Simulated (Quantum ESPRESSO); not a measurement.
**Si: zone-centre phonons under several settings**

```
Si
1.0
    -3.33608    3.33608    3.33608
     3.33608   -3.33608    3.33608
     3.33608    3.33608   -3.33608
Si
6
Cartesian
  1.6680 0.0000 3.3361
  3.3361 0.0000 1.6680
  3.3361 1.6680 0.0000
  1.6680 3.3361 0.0000
  0.0000 1.6680 3.3361
  0.0000 3.3361 1.6680
```

This isn't the form of Si at room conditions, which is diamond.

All runs used Quantum ESPRESSO 7.5; k mesh 6 × 6 × 6; no spin polarisation.

```csv
level,potentials,geometry,cutoff (eV),occupations,volume (Å³/atom),pressure (GPa),lowest optical mode without the field (cm⁻¹),highest optical mode without the field (cm⁻¹)
PBEsol,PseudoDojo 0.4.1 SR PBEsol standard,relaxed cell,490,"cold, width 0.2 eV",?,0.0,?,?
PBEsol,PseudoDojo 0.4.1 SR PBEsol standard,"given cell, atoms relaxed",490,"cold, width 0.272 eV",24.75,0.5,50,478
PBE,JTH 2.0 PBE,relaxed cell,490,"smeared at first, fixed for the response",25.43,0.0,71,477
LDA,PseudoDojo 0.4.1 SR LDA standard,relaxed cell,435,"methfessel-paxton, width 0.136 eV",24.41,0.0,49,471
```

Q: What stands in the row left open?

A: Volume 24.94 Å³/atom; lowest optical mode without the field 55 cm⁻¹; highest optical mode without the field 472 cm⁻¹.

Caveats: this smearing can shift energies of a crystal with a gap (some runs); the cutoff is low for these files, which shifts pressure and relaxed volume (some runs); on a mesh that holds Γ this program's dielectric tensor can be off by some percent beyond the error of the mesh (some runs).

For the row left open. Caveat: this smearing can shift energies of a crystal with a gap.

Wall times: PBEsol phonon run (2 runs), 8.1 to 9.3 min each on one thread of Intel Xeon Platinum 8488C (Sapphire Rapids); PBE phonon run, 22 min on one thread of AMD EPYC 7R43 (Zen 3); LDA phonon run, 44 min on one thread of Intel Xeon Platinum 8175M (Skylake/Cascade Lake). Each time covers all that its run computed. The hosts were shared with other jobs.
